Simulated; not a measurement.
## CaTi4P6O24: Electrostatic potentials at the Ti nuclei

Cell: a Materials Project structure (computed, not necessarily an observed phase), atoms as given.

Space group R-3:H (No. 148); a = 8.5618, c = 22.1009 Å, γ = 120.00°.

```
site  Wyckoff  site symmetry       x       y       z
  Ca       3a            -3.  0.0000  0.0000  0.0000
 Ti2       6c             3.  0.0000  0.0000  0.6400
 Ti3       6c             3.  0.0000  0.0000  0.8516
   P      18f              1  0.0457  0.3844  0.4143
 O12      18f              1  0.7900  0.8441  0.4073
 O18      18f              1  0.1542  0.6631  0.5806
 O23      18f              1  0.0033  0.8146  0.1933
 O29      18f              1  0.1556  0.9474  0.6932
```

One atom of each set is listed; the run and its k-mesh use a cell of 35 atoms with edges of 8.87, 8.87, 8.87 Å.

All values are calculated (DFT, r2SCAN, plane waves and PAW, scalar-relativistic, 500 eV cutoff, Γ-centred 3×3×3 k-points, Fermi–Dirac smearing 0.02 eV), not measured.

The potential at a nucleus is that of all electrons and the other nuclei. A higher potential binds the core electrons more strongly, so differences between sites of one element are the initial-state part of core-level shifts.

Q: Rank the Ti sites by the potential at the nucleus, lowest first, and give each against the lowest.
A. Ti3: 6 O at 1.88–2.05 Å
B. Ti2: 6 O at 1.93–1.99 Å

A: B (0.00 V), A (0.17 V).

At this cell the r2SCAN pressure is -5 GPa, with principal stresses up to 5 GPa in size, so it isn't the equilibrium cell of r2SCAN. The largest force is 0.3 eV/Å, so the atoms aren't at the calculated equilibrium and relaxing them would move these values.

The run behind this (35 atoms in its input) took 2.7 min of wall time on one thread of Arm Neoverse V1. The command was `dft run input.yaml --threads 1 --pin off --max-ram 2560MiB --backend cpu --events-out ev --progress --plain --runs-dir out`. The host was shared, so the time is rough. The program was a development build.
